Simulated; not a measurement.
Ga2Cu: hydrostatic pressure series

Computed with an electronic-structure code, DFT PBEsol, scalar-relativistic, plane waves, PAW. Run with 420 eV cutoff, 16×16×8 k-mesh, Gaussian smearing of 0.10 eV, no spin polarisation.

Starting point, cell and atoms relaxed:

```yaml
crystal:
  lattice:
    - [2.80406, 0.00000, 0.00000]
    - [0.00000, 2.80406, 0.00000]
    - [0.00000, 0.00000, 5.74257]
  atoms:
    - { symbol: Ga, position: [0.50000, 0.50000, 0.28327] }
    - { symbol: Ga, position: [0.50000, 0.50000, 0.71673] }
    - { symbol: Cu, position: [0.00000, 0.00000, 0.00000] }
```

Cell and atoms are relaxed at each pressure within the symmetry of the start, at zero temperature, so transitions that lower the symmetry aren't seen. The k-mesh given is that at zero pressure and may differ at others. a, b and c are the lengths of the cell vectors above.

| P (GPa) | V (Å³/atom) | V/V0 | a (Å) | b (Å) | c (Å) |
| --- | --- | --- | --- | --- | --- |
| -3 | 15.60 | 1.036 | 2.842 | 2.842 | 5.792 |
| 0 | 15.05 | 1.000 | 2.804 | 2.804 | 5.743 |
| 3 | 14.60 | 0.970 | 2.772 | 2.772 | 5.699 |
| 8 | 13.99 | 0.930 | 2.727 | 2.727 | 5.646 |
| 15 | 13.34 | 0.886 | 2.675 | 2.675 | 5.589 |
| 30 | 12.34 | 0.820 | 2.593 | 2.593 | 5.505 |
| 60 | 11.08 | 0.736 | 2.482 | 2.482 | 5.396 |

What bulk modulus and pressure derivative fit these points?

A third-order Birch–Murnaghan fit gives B0 = 93 GPa and B0' = 4.9.

Which cell vector or vectors give way most up to 60 GPa?

a and b: the changes are a -11.5 %, b -11.5 %, c -6.0 %.

Time and hardware: 7 of the runs behind this (inputs of 3 atoms) took 50 to 71 s of wall time each (median 54 s), on one thread of Arm Neoverse V2. Of these: PBEsol cell relaxation, 59 s. Launch command: `dft run input.yaml --threads 1 --pin off --max-ram 2560MiB --backend cpu --events-out ev --progress --plain --runs-dir out`. The hosts were shared, and the program was a development build.
